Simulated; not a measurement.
What does this script print? It uses the Python package of the program (0.2.0).

`run_drho.py`:
```python
"""Density difference of Li2HfO3 against its sublattices."""

import dft
import numpy as np

params = {
    "functional": "PBEsol",
    "dispersion": "D3(BJ)",
    "filling": "Methfessel-Paxton",
    "sigma": 0.02,
    "beta": 0.2,
    "scf_tol": 1e-08,
    "cutoff_ev": 460,
    "mesh": (5, 5, 6),
}

vectors0 = np.array([
    [4.820645, -2.096374, 0.0],
    [4.820645, 2.096374, 0.0],
    [-0.069177, 0.0, 3.207207],
])
sites = [
    ("Li", [0.656688, 0.656688, 0.507192]),
    ("Li", [0.343312, 0.343312, 0.492808]),
    ("Hf", [0.0, 0.0, 0.0]),
    ("O", [0.859758, 0.859758, 0.49067]),
    ("O", [0.5, 0.5, 0.0]),
    ("O", [0.140242, 0.140242, 0.50933]),
]


def crystal_on(cell):
    crystal = dft.Crystal(lattice=dft.Lattice.of(cell))
    for symbol, position in sites:
        crystal = crystal.atom(symbol, position)
    return crystal


def main() -> None:
    # same cell, cutoff and mesh for the crystal and its parts
    def solve(crystal):
        return (
            crystal.calculation()
            .functional(params["functional"], dispersion=params["dispersion"])
            .occupations(params["filling"], width=params["sigma"])  # fractional filling near the Fermi level
            .mixing("anderson", beta=params["beta"])
            .scf(tolerance=params["scf_tol"])
            .basis(params["cutoff_ev"], grid_basis="typed")  # plane waves up to this kinetic energy
            .kpoints(*params["mesh"])
            .density()
            .run(threads=1)
        )


    whole = solve(crystal_on(vectors0))
    difference = whole.density().channels[0].density_e_per_ang3.copy()
    binding = whole.report["free_energy_ev"]
    for element in ["Li", "Hf", "O"]:
        part = dft.Crystal(lattice=dft.Lattice.of(vectors0))
        for symbol, position in sites:
            if symbol == element:
                part = part.atom(symbol, position)
        alone = solve(part)
        difference -= alone.density().channels[0].density_e_per_ang3
        binding -= alone.report["free_energy_ev"]
        print(f"{element} sublattice: {alone.report['n_electrons']:g} electrons, {alone.report['n_iterations']} iterations")

    voxel = abs(np.linalg.det(vectors0)) / difference.size
    print(f"energy of the crystal less its unpolarised sublattices: {binding / len(sites):.4f} eV/atom")
    print(f"net charge of the difference {difference.sum() * voxel:.5f} e, charge rearranged {0.5 * np.abs(difference).sum() * voxel:.3f} e")
    print(f"extremes {difference.min():.4f} and {difference.max():.4f} e/A^3")
    for (symbol, position) in sites:
        index = tuple(int(round(p * n)) % n for p, n in zip(position, difference.shape))
        print(f"  change of the pseudo-density at the grid point nearest {symbol}: {difference[index]:+.4f} e/A^3")


if __name__ == "__main__":
    main()
```

`python run_drho.py` gives:
```text
Li sublattice: 6 electrons, 6 iterations
Hf sublattice: 26 electrons, 12 iterations
O sublattice: 18 electrons, 14 iterations
energy of the crystal less its unpolarised sublattices: -5.8042 eV/atom
net charge of the difference 0.00000 e, charge rearranged 1.531 e
extremes -0.2265 and 0.3967 e/A^3
  change of the pseudo-density at the grid point nearest Li: -0.0387 e/A^3
  change of the pseudo-density at the grid point nearest Li: -0.0387 e/A^3
  change of the pseudo-density at the grid point nearest Hf: -0.0830 e/A^3
  change of the pseudo-density at the grid point nearest O: +0.0736 e/A^3
  change of the pseudo-density at the grid point nearest O: -0.0275 e/A^3
  change of the pseudo-density at the grid point nearest O: +0.0736 e/A^3
```

Reading the output:
- These settings explore the input space; cutoff and mesh may be short of convergence.
- The run is spin-unpolarised.
- Spin-orbit coupling, which matters for elements this heavy, is left out.
- The fields are valence quantities on the plane-wave grid; their values near the nuclei depend on the potentials.
- The structure comes from a database of computed cells and needn't be a stable or known phase.
- Charge moved counts every rearrangement, bonding and polarisation too, and is no transfer between atoms; the bare sublattices are artificial references. Values near the nuclei depend on the potentials.
- Wall time of the script: 17 s on 1 thread of Arm Neoverse V2 (shared host), peak memory 0.43 GiB.
